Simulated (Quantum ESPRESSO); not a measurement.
## ZrO under changes of volume

One of the cells (12.326 Å³/atom); the others are scaled copies at fixed shape and fractional positions:

```xyz
2
Lattice="0.0000 2.3100 2.3100 2.3100 0.0000 2.3100 2.3100 2.3100 0.0000" Properties=species:S:1:pos:R:3 pbc="T T T"
Zr    0.0000    0.0000    0.0000
O     2.3100    2.3100    2.3100
```

```yaml
Program: Quantum ESPRESSO 7.5
Functional: PBE
Potentials_or_basis: SSSP 1.3 efficiency PBE
Cutoff: 748 eV
Density_cutoff: 5987 eV
k_mesh: 10 × 10 × 10
Occupations: fermi-dirac, width 0.05 eV
Spin: no spin polarisation
```

```csv
volume (Å³/atom),energy over the lowest point (meV/atom),pressure (GPa)
11.587,?,?
11.833,4.62,4.9
12.080,0.00,0.7
12.326,1.82,-3.3
12.573,9.61,-6.9
12.819,22.66,-10.0
13.066,40.17,-12.7
```

Problem. What does the run at 11.587 Å³/atom give?

Solution. Energy over the lowest point 15.73 meV/atom; pressure 9.5 GPa.

Worked out: A Birch-Murnaghan fit of order 3 (a polynomial in V^(-2/3)) to the other rows has its minimum at 12.13 Å³/atom with B0 = V·E''(V) = 206 GPa and B' = 4.9. It gives 16.75 meV/atom at 11.587 Å³/atom, against the run's 15.73, and -dE/dV = 10.5 GPa, against 9.5.

Energies are extrapolated to zero smearing.

Timing: 7 timed runs behind this (PBE single point; inputs of 2 atoms) took 14 to 15 s of wall time each (median 14 s), on one thread of Intel Xeon Platinum 8488C (Sapphire Rapids). Launch command: `OMP_NUM_THREADS=1 pw.x -in pw.in > pw.out`. The hosts were shared with other jobs, which can slow a run.
